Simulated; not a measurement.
# NbRu under changes of volume

One of the cells (16.139 Å³/atom); the others are scaled copies at fixed shape and fractional positions:

```
Ru Nb
1.0
     3.18400    0.00000    0.00000
     0.00000    3.18400    0.00000
     0.00000    0.00000    3.18400
Ru Nb
1 1
Direct
  0.50000 0.50000 0.50000
  0.00000 0.00000 0.00000
```

- Program: an electronic-structure code
- Functional: PBE
- Potentials or basis: all-electron LAPW, scalar-relativistic
- Cutoff: 266 eV (chosen from the basis error)
- Basis error allowed: 0.0005 eV/atom
- k mesh: 8 × 8 × 8
- Occupations: fermi-dirac, width 0.05 eV
- Spin: no spin polarisation

| volume (Å³/atom) | energy over the lowest point (meV/atom) | pressure (GPa) |
| --- | --- | --- |
| 15.171 | 31.71 | 13.6 |
| 15.494 | ? | ? |
| 15.817 | 0.24 | 2.6 |
| 16.139 | 0.00 | -2.1 |
| 16.462 | 8.73 | -6.3 |
| 16.785 | 25.52 | -10.1 |
| 17.108 | 49.55 | -13.5 |

Task: What does the run at 15.494 Å³/atom give?

Result: Energy over the lowest point 10.44 meV/atom; pressure 7.8 GPa.

Worked out: A Birch-Murnaghan fit of order 3 (a polynomial in V^(-2/3)) to the other rows has its minimum at 15.98 Å³/atom with B0 = V·E''(V) = 231 GPa and B' = 4.3. It gives 10.42 meV/atom at 15.494 Å³/atom, against the run's 10.44, and -dE/dV = 7.7 GPa, against 7.8.

Energies are extrapolated to zero smearing.

The runs don't all hold the same shells in valence.

Timing: 7 timed runs behind this (PBE single point; inputs of 2 atoms) took 25 to 28 s of wall time each (median 27 s), on one thread of Arm Neoverse N1. Launch command: `dft run input.yaml --threads 1 --pin off --max-ram 2560MiB --backend cpu --events-out ev --progress --plain --runs-dir out`. The hosts were shared with other jobs. The program was a development build.
